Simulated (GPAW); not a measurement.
# NbRh (P4/mmm) in GPAW: settings compared, part 2 of 2

GPAW 26.7.0. Earlier steps stand in the parts before.

### Step 3. Relaxation of cell and atoms, RPBE

File run.py:

```python
from ase.filters import FrechetCellFilter
from ase.io import read, write
from ase.optimize import BFGS
from gpaw import GPAW, PW

atoms = read('POSCAR')

calc = GPAW(mode=PW(600),
            xc='RPBE',
            kpts={'size': (9, 9, 7), 'gamma': True},
            occupations={'name': 'fermi-dirac', 'width': 0.05},
            nbands=27,
            convergence={'density': 1e-05, 'forces': 0.0001},
            maxiter=150,
            txt='gpaw.txt')
atoms.calc = calc
opt = BFGS(FrechetCellFilter(atoms), trajectory='relax.traj', logfile='-')
done = opt.run(fmax=0.02, steps=40)
calc.write('gs.gpw')
write('result.traj', atoms)
print('Converged:', done)
print('Cell:', atoms.cell.cellpar().round(4))
print('Volume:', round(atoms.get_volume(), 4))
print(atoms.get_scaled_positions().round(5))
```

File POSCAR:

```
NbRh
1.0
    2.8420000000      0.0000000000      0.0000000000
    0.0000000000      2.8420000000      0.0000000000
    0.0000000000      0.0000000000      3.8090000000
Rh Nb
1 1
Direct
    0.5000000000      0.5000000000      0.5000000000
    0.0000000000      0.0000000000      0.0000000000
```

Potentials or basis: the program's PAW data sets (release 1.2.1) made for this functional, pw.

On the command line:

```sh
> OMP_NUM_THREADS=1 python run.py
```

gpaw.txt:

```text
__  _  _
 | _ |_)|_||  |
 |__||  | ||/\| - 26.7.0

Input parameters:
  mode=PW(ecut=600.0),
  convergence={'density': 1e-05, 'forces': 0.0001},
  kpts=MonkhorstPack(size=(9, 9, 7), gamma=True),
  maxiter=150,
  nbands=27,
  occupations=Occupations(name='fermi-dirac', width=0.05),
  xc=XC(name='RPBE')

Diagonalizing LCAO Hamiltonian
Converting LCAO to pw mode
   .------.
  /|      |
 * |      |
 | | Rh   |
 | |      |
 | .------.
 |/      /
 Nb-----*

Atoms  # Å, Bohr magnetons
|   | symbol |        x |        y |        z |    initial magnetic moments |
|---|--------|----------|----------|----------|-----------------------------|
| 0 |     Rh | 1.421000 | 1.421000 | 1.904500 | ( 0.0000,  0.0000,  0.0000) |
| 1 |     Nb | 0.000000 | 0.000000 | 0.000000 | ( 0.0000,  0.0000,  0.0000) |

Unit cell  # Å
| periodic |        x |        y |        z |  lengths |    angles |
|----------|----------|----------|----------|----------|-----------|
|      yes | 2.842000 | 0.000000 | 0.000000 | 2.842000 | 90.000000 |
|      yes | 0.000000 | 2.842000 | 0.000000 | 2.842000 | 90.000000 |
|      yes | 0.000000 | 0.000000 | 3.809000 | 3.809000 | 90.000000 |
[... 224 lines left out ...]
Forces  # eV/Ang
|       x |       y |       z |
|---------|---------|---------|
| 0.00000 | 0.00000 | 0.00000 |  # Rh   0
| 0.00000 | 0.00000 | 0.00000 |  # Nb   1

Interpolating wave functions to new cell
   .------.
  /|      |
 * |      |
 | | Rh   |
 | |      |
 | .------.
 |/      /
 Nb-----*

Atoms  # Å, Bohr magnetons
|   | symbol |        x |        y |        z |    initial magnetic moments |
|---|--------|----------|----------|----------|-----------------------------|
| 0 |     Rh | 1.430898 | 1.430898 | 1.922640 | ( 0.0000,  0.0000,  0.0000) |
| 1 |     Nb | 0.000000 | 0.000000 | 0.000000 | ( 0.0000,  0.0000,  0.0000) |

Unit cell  # Å
| periodic |        x |        y |        z |  lengths |    angles |
|----------|----------|----------|----------|----------|-----------|
|      yes | 2.861796 | 0.000000 | 0.000000 | 2.861796 | 90.000000 |
|      yes | 0.000000 | 2.861796 | 0.000000 | 2.861796 | 90.000000 |
|      yes | 0.000000 | 0.000000 | 3.845281 | 3.845281 | 90.000000 |
[... 460 lines left out ...]
No gap
No difference between direct/indirect transitions

Stress tensor  # eV/Ang^3
|        x |        y |         z |
|----------|----------|-----------|
| 0.001276 | 0.000000 |  0.000000 |
| 0.000000 | 0.001276 |  0.000000 |
| 0.000000 | 0.000000 | -0.006922 |

Forces  # eV/Ang
|       x |       y |       z |
|---------|---------|---------|
| 0.00000 | 0.00000 | 0.00000 |  # Rh   0
| 0.00000 | 0.00000 | 0.00000 |  # Nb   1
[... 7 lines left out ...]
Atoms  # Å, Bohr magnetons
|   | symbol |        x |         y |        z |    initial magnetic moments |
|---|--------|----------|-----------|----------|-----------------------------|
| 0 |     Rh | 1.440806 |  1.440806 | 1.945299 | ( 0.0000,  0.0000,  0.0000) |
| 1 |     Nb | 0.000000 | -0.000000 | 0.000000 | ( 0.0000,  0.0000,  0.0000) |

Unit cell  # Å
| periodic |         x |         y |         z |  lengths |    angles |
|----------|-----------|-----------|-----------|----------|-----------|
|      yes |  2.881613 | -0.000000 | -0.000000 | 2.881613 | 90.000000 |
|      yes | -0.000000 |  2.881613 | -0.000000 | 2.881613 | 90.000000 |
|      yes |  0.000000 |  0.000000 |  3.890598 | 3.890598 | 90.000000 |

Number of symmetries: 16
Symmetry operations  # r_c * U_cc + t_c -> r_c
|    | kind |            matrix            |
|----|------|------------------------------|
|  0 |  E   |  1, 0, 0,  0, 1, 0,  0, 0, 1 |
|  1 |  σ   |  1, 0, 0,  0, 1, 0,  0, 0,-1 |
|  2 |  σ   |  1, 0, 0,  0,-1, 0,  0, 0, 1 |
|  3 |  C2  |  1, 0, 0,  0,-1, 0,  0, 0,-1 |
|  4 |  σ   |  0, 1, 0,  1, 0, 0,  0, 0, 1 |
|  5 |  C2  |  0, 1, 0,  1, 0, 0,  0, 0,-1 |
|  6 |  C4  |  0, 1, 0, -1, 0, 0,  0, 0, 1 |
|  7 |  S4  |  0, 1, 0, -1, 0, 0,  0, 0,-1 |
|  8 |  C4  |  0,-1, 0,  1, 0, 0,  0, 0, 1 |
[... 219 lines left out ...]
Atoms  # Å, Bohr magnetons
|   | symbol |        x |         y |        z |    initial magnetic moments |
|---|--------|----------|-----------|----------|-----------------------------|
| 0 |     Rh | 1.440112 |  1.440112 | 1.948912 | ( 0.0000,  0.0000,  0.0000) |
| 1 |     Nb | 0.000000 | -0.000000 | 0.000000 | ( 0.0000,  0.0000,  0.0000) |

Unit cell  # Å
| periodic |         x |        y |         z |  lengths |    angles |
|----------|-----------|----------|-----------|----------|-----------|
|      yes |  2.880223 | 0.000000 | -0.000000 | 2.880223 | 90.000000 |
|      yes | -0.000000 | 2.880223 |  0.000000 | 2.880223 | 90.000000 |
|      yes |  0.000000 | 0.000000 |  3.897823 | 3.897823 | 90.000000 |

Number of symmetries: 16
Symmetry operations  # r_c * U_cc + t_c -> r_c
|    | kind |            matrix            |
|----|------|------------------------------|
|  0 |  E   |  1, 0, 0,  0, 1, 0,  0, 0, 1 |
|  1 |  σ   |  1, 0, 0,  0, 1, 0,  0, 0,-1 |
|  2 |  σ   |  1, 0, 0,  0,-1, 0,  0, 0, 1 |
|  3 |  C2  |  1, 0, 0,  0,-1, 0,  0, 0,-1 |
|  4 |  σ   |  0, 1, 0,  1, 0, 0,  0, 0, 1 |
|  5 |  C2  |  0, 1, 0,  1, 0, 0,  0, 0,-1 |
|  6 |  C4  |  0, 1, 0, -1, 0, 0,  0, 0, 1 |
|  7 |  S4  |  0, 1, 0, -1, 0, 0,  0, 0,-1 |
|  8 |  C4  |  0,-1, 0,  1, 0, 0,  0, 0, 1 |
[... 200 lines left out ...]
Stress tensor  # eV/Ang^3
|         x |         y |         z |
|-----------|-----------|-----------|
|  0.003177 | -0.000000 |  0.000000 |
| -0.000000 |  0.003177 |  0.000000 |
|  0.000000 |  0.000000 | -0.000592 |

Forces  # eV/Ang
|        x |       y |       z |
|----------|---------|---------|
|  0.00000 | 0.00000 | 0.00000 |  # Rh   0
| -0.00000 | 0.00000 | 0.00000 |  # Nb   1

Interpolating wave functions to new cell

           Rh

       Nb

Atoms  # Å, Bohr magnetons
|   | symbol |        x |         y |        z |    initial magnetic moments |
|---|--------|----------|-----------|----------|-----------------------------|
| 0 |     Rh | 1.438737 |  1.438737 | 1.951836 | ( 0.0000,  0.0000,  0.0000) |
| 1 |     Nb | 0.000000 | -0.000000 | 0.000000 | ( 0.0000,  0.0000,  0.0000) |

Unit cell  # Å
| periodic |         x |         y |         z |  lengths |    angles |
|----------|-----------|-----------|-----------|----------|-----------|
|      yes |  2.877473 | -0.000000 | -0.000000 | 2.877473 | 90.000000 |
|      yes | -0.000000 |  2.877473 |  0.000000 | 2.877473 | 90.000000 |
|      yes |  0.000000 |  0.000000 |  3.903671 | 3.903671 | 90.000000 |

Number of symmetries: 16
Symmetry operations  # r_c * U_cc + t_c -> r_c
|    | kind |            matrix            |
|----|------|------------------------------|
|  0 |  E   |  1, 0, 0,  0, 1, 0,  0, 0, 1 |
|  1 |  σ   |  1, 0, 0,  0, 1, 0,  0, 0,-1 |
|  2 |  σ   |  1, 0, 0,  0,-1, 0,  0, 0, 1 |
|  3 |  C2  |  1, 0, 0,  0,-1, 0,  0, 0,-1 |
|  4 |  σ   |  0, 1, 0,  1, 0, 0,  0, 0, 1 |
|  5 |  C2  |  0, 1, 0,  1, 0, 0,  0, 0,-1 |
|  6 |  C4  |  0, 1, 0, -1, 0, 0,  0, 0, 1 |
|  7 |  S4  |  0, 1, 0, -1, 0, 0,  0, 0,-1 |
|  8 |  C4  |  0,-1, 0,  1, 0, 0,  0, 0, 1 |
[... 197 lines left out ...]
No gap
No difference between direct/indirect transitions

Stress tensor  # eV/Ang^3
|        x |        y |        z |
|----------|----------|----------|
| 0.001841 | 0.000000 | 0.000000 |
| 0.000000 | 0.001841 | 0.000000 |
| 0.000000 | 0.000000 | 0.001004 |

Forces  # eV/Ang
|       x |       y |       z |
|---------|---------|---------|
| 0.00000 | 0.00000 | 0.00000 |  # Rh   0
| 0.00000 | 0.00000 | 0.00000 |  # Nb   1
[... 7 lines left out ...]
Atoms  # Å, Bohr magnetons
|   | symbol |        x |         y |        z |    initial magnetic moments |
|---|--------|----------|-----------|----------|-----------------------------|
| 0 |     Rh | 1.437899 |  1.437899 | 1.952393 | ( 0.0000,  0.0000,  0.0000) |
| 1 |     Nb | 0.000000 | -0.000000 | 0.000000 | ( 0.0000,  0.0000,  0.0000) |

Unit cell  # Å
| periodic |         x |         y |        z |  lengths |    angles |
|----------|-----------|-----------|----------|----------|-----------|
|      yes |  2.875798 | -0.000000 | 0.000000 | 2.875798 | 90.000000 |
|      yes | -0.000000 |  2.875798 | 0.000000 | 2.875798 | 90.000000 |
|      yes |  0.000000 |  0.000000 | 3.904785 | 3.904785 | 90.000000 |

Number of symmetries: 16
Symmetry operations  # r_c * U_cc + t_c -> r_c
|    | kind |            matrix            |
|----|------|------------------------------|
|  0 |  E   |  1, 0, 0,  0, 1, 0,  0, 0, 1 |
|  1 |  σ   |  1, 0, 0,  0, 1, 0,  0, 0,-1 |
|  2 |  σ   |  1, 0, 0,  0,-1, 0,  0, 0, 1 |
|  3 |  C2  |  1, 0, 0,  0,-1, 0,  0, 0,-1 |
|  4 |  σ   |  0, 1, 0,  1, 0, 0,  0, 0, 1 |
|  5 |  C2  |  0, 1, 0,  1, 0, 0,  0, 0,-1 |
|  6 |  C4  |  0, 1, 0, -1, 0, 0,  0, 0, 1 |
|  7 |  S4  |  0, 1, 0, -1, 0, 0,  0, 0,-1 |
|  8 |  C4  |  0,-1, 0,  1, 0, 0,  0, 0, 1 |
[... 196 lines left out ...]
No gap
No difference between direct/indirect transitions

Stress tensor  # eV/Ang^3
|        x |        y |        z |
|----------|----------|----------|
| 0.000438 | 0.000000 | 0.000000 |
| 0.000000 | 0.000438 | 0.000000 |
| 0.000000 | 0.000000 | 0.000577 |

Forces  # eV/Ang
|        x |        y |       z |
|----------|----------|---------|
| -0.00000 | -0.00000 | 0.00000 |  # Rh   0
| -0.00000 | -0.00000 | 0.00000 |  # Nb   1

# Writing to gs.gpw (mode='')
```

What came out:

* Free energy: -17.3625 eV
* Relaxed volume: 16.15 Å³/atom
* Relaxed cell: a = 2.876 Å, b = 2.876 Å, c = 3.905 Å, α = 90.00°, β = 90.00°, γ = 90.00°
* Space group after relaxing (to 0.05 Å): P4/mmm (No. 123)
* Energy gained by relaxing: 27.2 meV/atom
* Ionic steps: 7
* Pressure after relaxing: -0.1 GPa
* Band gap on the k mesh: none (metal or under the smearing width)

Step by step:
```
step  energy change (eV)  largest force (eV/Å)  pressure (GPa)  volume (Å³)
   1              0.0000                0.0000           11.36        30.77
   2             -0.0392                0.0000            5.59        31.49
   3             -0.0537                0.0000            0.23        32.26
   4             -0.0539                0.0000           -0.10        32.31
   5             -0.0542                0.0000           -0.31        32.34
   6             -0.0544                0.0000           -0.25        32.32
   7             -0.0544                0.0000           -0.08        32.29
```

Final structure:
```
Rh Nb
1.0
     2.87580    0.00000    0.00000
     0.00000    2.87580    0.00000
     0.00000    0.00000    3.90479
Rh Nb
1 1
Cartesian
  1.4379 1.4379 1.9524
  0.0000 0.0000 0.0000
```

Levels at points of the mesh, in eV from the Fermi level:
```tsv
k point	band 11	band 12	band 13	band 14	band 15	band 16	band 17	band 18
(0.00, 0.00, 0.00)	-2.04	-2.04	-0.93	-0.57	1.07	3.90	3.90	4.12
```

Caveat: the real-space grid changes only in steps as the cell moves. Zero-point motion and thermal expansion aren't in these numbers.

### Step 4. Relaxation of cell and atoms, revPBE

File run.py:

```python
from ase import Atoms
from ase.filters import FrechetCellFilter
from ase.io import write
from ase.optimize import FIRE
from gpaw import GPAW, PW

atoms = Atoms(['Rh', 'Nb'],
              cell=[[2.842, 0.0, 0.0],
                    [0.0, 2.842, 0.0],
                    [0.0, 0.0, 3.809]],
              scaled_positions=[[0.5, 0.5, 0.5],
                                [0.0, 0.0, 0.0]],
              pbc=True)

calc = GPAW(mode=PW(600),
            xc='revPBE',
            kpts={'size': (9, 9, 7), 'gamma': True},
            occupations={'name': 'fermi-dirac', 'width': 0.05},
            nbands=27,
            convergence={'density': 1e-05, 'forces': 0.0001},
            maxiter=150,
            txt='gpaw.txt')
atoms.calc = calc
opt = FIRE(FrechetCellFilter(atoms), trajectory='relax.traj', logfile='-')
done = opt.run(fmax=0.02, steps=40)
calc.write('gs.gpw')
write('result.traj', atoms)
print('Converged:', done)
print('Cell:', atoms.cell.cellpar().round(4))
print('Volume:', round(atoms.get_volume(), 4))
print(atoms.get_scaled_positions().round(5))
```

Potentials or basis: the program's PAW data sets (release 1.2.1) made for this functional, pw.

On the command line:

```sh
> OMP_NUM_THREADS=1 python run.py
```

gpaw.txt:

```text
__  _  _
 | _ |_)|_||  |
 |__||  | ||/\| - 26.7.0

Input parameters:
  mode=PW(ecut=600.0),
  convergence={'density': 1e-05, 'forces': 0.0001},
  kpts=MonkhorstPack(size=(9, 9, 7), gamma=True),
  maxiter=150,
  nbands=27,
  occupations=Occupations(name='fermi-dirac', width=0.05),
  xc=XC(name='revPBE')

Diagonalizing LCAO Hamiltonian
Converting LCAO to pw mode
   .------.
  /|      |
 * |      |
 | | Rh   |
 | |      |
 | .------.
 |/      /
 Nb-----*

Atoms  # Å, Bohr magnetons
|   | symbol |        x |        y |        z |    initial magnetic moments |
|---|--------|----------|----------|----------|-----------------------------|
| 0 |     Rh | 1.421000 | 1.421000 | 1.904500 | ( 0.0000,  0.0000,  0.0000) |
| 1 |     Nb | 0.000000 | 0.000000 | 0.000000 | ( 0.0000,  0.0000,  0.0000) |
[... 475 lines left out ...]
Stress tensor  # eV/Ang^3
|         x |         y |         z |
|-----------|-----------|-----------|
| -0.034775 |  0.000000 |  0.000000 |
|  0.000000 | -0.034775 |  0.000000 |
|  0.000000 |  0.000000 | -0.053019 |

Forces  # eV/Ang
|       x |        y |       z |
|---------|----------|---------|
| 0.00000 |  0.00000 | 0.00000 |  # Rh   0
| 0.00000 | -0.00000 | 0.00000 |  # Nb   1

Interpolating wave functions to new cell
   .------.
  /|      |
 * |      |
 | |  Rh  |
 | |      |
 | .------.
 |/      /
 Nb-----*
[... 1720 lines left out ...]
|         20 |        23.523 |     0.000 |
|         21 |        25.456 |     0.000 |
|        ... |               |           |
|         26 |        32.431 |     0.000 |

No gap
No difference between direct/indirect transitions

Stress tensor  # eV/Ang^3
|        x |        y |         z |
|----------|----------|-----------|
| 0.002047 | 0.000000 |  0.000000 |
| 0.000000 | 0.002047 |  0.000000 |
| 0.000000 | 0.000000 | -0.001141 |

Forces  # eV/Ang
|        x |        y |       z |
|----------|----------|---------|
| -0.00000 | -0.00000 | 0.00000 |  # Rh   0
|  0.00000 | -0.00000 | 0.00000 |  # Nb   1

Interpolating wave functions to new cell
   .------.
  /|      |
 * |      |
 | | Rh   |
 | |      |
 | .------.
 |/      /
 Nb-----*
[... 228 lines left out ...]
Stress tensor  # eV/Ang^3
|         x |         y |         z |
|-----------|-----------|-----------|
| -0.005467 |  0.000000 |  0.000000 |
|  0.000000 | -0.005467 |  0.000000 |
|  0.000000 |  0.000000 | -0.008437 |

Forces  # eV/Ang
|        x |       y |       z |
|----------|---------|---------|
|  0.00000 | 0.00000 | 0.00000 |  # Rh   0
| -0.00000 | 0.00000 | 0.00000 |  # Nb   1

Interpolating wave functions to new cell
   .------.
  /|      |
 * |      |
 | |  Rh  |
 | |      |
 | .------.
 |/      /
 Nb-----*
[... 2447 lines left out ...]
|         20 |        23.558 |     0.000 |
|         21 |        25.454 |     0.000 |
|        ... |               |           |
|         26 |        32.468 |     0.000 |

No gap
No difference between direct/indirect transitions

Stress tensor  # eV/Ang^3
|        x |        y |         z |
|----------|----------|-----------|
| 0.000504 | 0.000000 |  0.000000 |
| 0.000000 | 0.000504 |  0.000000 |
| 0.000000 | 0.000000 | -0.000816 |

Forces  # eV/Ang
|        x |        y |       z |
|----------|----------|---------|
|  0.00000 |  0.00000 | 0.00000 |  # Rh   0
| -0.00000 | -0.00000 | 0.00000 |  # Nb   1

# Writing to gs.gpw (mode='')
```

stdout:

```text
Step          Energy          fmax
FIRE:    0      -17.560394        1.219211
FIRE:    1      -17.585112        0.827685
FIRE:    2      -17.603952        0.209276
FIRE:    3      -17.596130        0.443537
FIRE:    4      -17.597474        0.411603
FIRE:    5      -17.599763        0.349579
[... 12 lines left out ...]
FIRE:   18      -17.605263        0.036110
FIRE:   19      -17.605292        0.013106
Converged: True
Cell: [ 2.8715  2.8715  3.8958 90.     90.     90.    ]
Volume: 32.1226
[[0.5 0.5 0.5]
 [0.  0.  0. ]]
```

Hardware: 1 thread of Arm Neoverse V2, shared host.

What came out:

```
Free energy                            : -17.6053 eV
Relaxed volume                         : 16.06 Å³/atom
Relaxed cell                           : a = 2.871 Å, b = 2.871 Å, c = 3.896 Å, α = 90.00°, β = 90.00°, γ = 90.00°
Space group after relaxing (to 0.05 Å) : P4/mmm (No. 123)
Energy gained by relaxing              : 22.4 meV/atom
Ionic steps                            : 20
Pressure after relaxing                : 0.0 GPa
Band gap on the k mesh                 : none (metal or under the smearing width)
```

Step by step:
```
step  energy change (eV)  largest force (eV/Å)  pressure (GPa)  volume (Å³)
   1              0.0000                0.0000           10.24        30.77
   2             -0.0246                0.0000            6.55        31.22
   3             -0.0433                0.0000            0.96        31.99
   4             -0.0352                0.0000           -4.23        32.81
   5             -0.0366                0.0000           -3.92        32.75
   6             -0.0389                0.0000           -3.31        32.65
   7             -0.0415                0.0000           -2.44        32.51
   8             -0.0436                0.0000           -1.37        32.34
   9             -0.0446                0.0000           -0.16        32.15
  10             -0.0442                0.0000            1.03        31.97
  11             -0.0442                0.0000            1.01        31.97
  12             -0.0442                0.0000            0.97        31.98
  13             -0.0443                0.0000            0.91        31.99
  14             -0.0444                0.0000            0.83        32.00
  15             -0.0444                0.0000            0.73        32.01
  16             -0.0445                0.0000            0.62        32.03
  17             -0.0446                0.0000            0.50        32.05
  18             -0.0446                0.0000            0.35        32.07
  19             -0.0447                0.0000            0.18        32.09
  20             -0.0447                0.0000           -0.01        32.12
```

Final structure:
```xyz
2
Lattice="2.8715 0.0000 0.0000 0.0000 2.8715 0.0000 0.0000 0.0000 3.8958" Properties=species:S:1:pos:R:3 pbc="T T T"
Rh    1.4357    1.4357    1.9479
Nb    0.0000    0.0000    0.0000
```

Caveat: the real-space grid changes only in steps as the cell moves. revPBE gives volumes clearly too large for solids.

### Step 5. Summary

```csv
task,level,potentials or basis,cell,smearing,optimizer,fmax,max steps,convergence,gap on the mesh (eV),pressure (GPa),relaxed volume (Å³/atom)
single point,PBE,"GPAW PAW data sets (gpaw-data 1.2.1), pw",as given,gaussian 0.011 eV,-,-,-,-,none,7.3,-
relaxation of cell and atoms,RPBE,"the program's PAW data sets (release 1.2.1) made for this functional, pw",relaxed,fermi-dirac 0.05 eV,BFGS,0.02 eV/Å,40,density=1e-05 forces=0.0001,none,-0.1,16.15
relaxation of cell and atoms,revPBE,"the program's PAW data sets (release 1.2.1) made for this functional, pw",relaxed,fermi-dirac 0.05 eV,FIRE,0.02 eV/Å,40,density=1e-05 forces=0.0001,none,0.0,16.06
```

Alike in all rows: no spin polarisation; k mesh 9 × 9 × 7; cutoff (eV) 600.

Caveats: the real-space grid changes only in steps as the cell moves (some runs).

Absolute energies hang on the potentials; compare differences alone.
